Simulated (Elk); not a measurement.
Crystal: MgS (Niningerite).

```xyz
2
Lattice="0.0000 2.6016 2.6016 2.6016 0.0000 2.6016 2.6016 2.6016 0.0000" Properties=species:S:1:pos:R:3 pbc="T T T"
S     2.6016    2.6016    2.6016
Mg    0.0000    0.0000    0.0000
```

Base run:

```yaml
Program: Elk 11.2.3 (patched build)
Functional: TB-mBJ
Potentials_or_basis: APW+lo
rgkmax: 8
k_mesh: 9 × 9 × 9
Occupations: fermi-dirac, width 0.05 eV
Spin: no spin polarisation
```

Its results: band gap on the k mesh 4.13 eV, indirect (least direct gap 5.22 eV).

Problem. The run is repeated on the same cell with these changes: functional from TB-mBJ to LDA. What comes out?

Solution. Band gap on the k mesh 2.69 eV, indirect (least direct gap 3.48 eV).

Caveats: the mesh misses the band edges, which the band path finds closer together; this is a model potential without an energy functional, so only levels have meaning (some runs).

Not every run made on this cell is shown here.

Wall time of the runs with 2 atoms in the input: LDA band structure, 9.7 s; TB-mBJ band structure, 41 s. They ran on 2 threads of Arm Neoverse V2. Launch command: `OMP_NUM_THREADS=2 elk`. Each time covers all that its run computed. The hosts were shared with other jobs, which can slow a run.
